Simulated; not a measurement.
**Equilibrium volume of LiF by functional**

```
Li F
1.0
     0.00000    2.01400    2.01400
     2.01400    0.00000    2.01400
     2.01400    2.01400    0.00000
Li F
1 1
Direct
  0.00000 0.00000 0.00000
  0.50000 0.50000 0.50000
```

The conventional cell has a = 4.028 Å, b = 4.028 Å, c = 4.028 Å, α = 90.00°, β = 90.00°, γ = 90.00°. Li (atom 1) is surrounded by 6 F at 2.01 Å. Around F (atom 2) lie 6 Li at 2.01 Å.

The cell is COD entry 1010990, as deposited and not checked against the literature; nothing was relaxed.

All-electron LAPW, scalar-relativistic.

Settings: a Γ-centred 10×10×10 k mesh, Fermi–Dirac smearing of 0.03 eV, basis error target 1 meV/atom, no spin polarisation.

With PBE, a Birch–Murnaghan fit over five volumes gives V0 = 8.40 Å³/atom, B0 = 67.0 GPa and B0′ = 4.17. At the listed cell (8.17 Å³/atom) the functionals give these pressures:

```csv
functional,P (GPa)
PBE,2.02
LDA,-6.39
PBEsol,-1.19
r²SCAN,-2.10
```

Q: Taking the stiffness at this cell, B = B0 + B0′P = 75.4 GPa, to hold for all functionals, estimate each one's zero-pressure volume for this shape.

A: Murnaghan's form from the cell, V0 = V (1 − B0′P/B)^(−1/B0′), gives LDA 7.60, PBEsol 8.04, r²SCAN 7.96 Å³/atom, against 8.40 for PBE; in length, LDA -3.3 %, PBEsol -1.4 %, r²SCAN -1.8 % from PBE. Each functional's own stiffness differs, by 20 to 30 % at times, and the shifts of volume are uncertain by as much.

Q: A second LDA run at V/V(cell) = 0.96 gives -3.77 GPa. Use both LDA points to improve its estimate.

A: The mean modulus over that step is −ΔP/Δln V = 64 GPa. A Murnaghan curve with the same B0′ through both points has B0 = 85 GPa and V0 = 7.47 Å³/atom, which replaces the first estimate of 7.60.

Q: A second PBEsol run at V/V(cell) = 0.96 gives 1.81 GPa. Use both PBEsol points to improve its estimate.

A: The mean modulus over that step is −ΔP/Δln V = 74 GPa. A Murnaghan curve with the same B0′ through both points has B0 = 72 GPa and V0 = 8.03 Å³/atom, which confirms the first estimate of 8.04.

Run times: 18 timed runs behind this (inputs of 2 atoms) took 1 to 4.5 s of wall time each (median 3 s), on one thread of AMD EPYC 9R45 (Zen 5) or Intel Xeon Platinum 8488C (Sapphire Rapids), where recorded. Launch command of the longest: `dft run input.yaml --threads 1 --pin off --max-ram 3072MiB --backend cpu --events-out ev --progress --plain --runs-dir out`. Some hosts were shared, so the times are rough. The program was a development build.
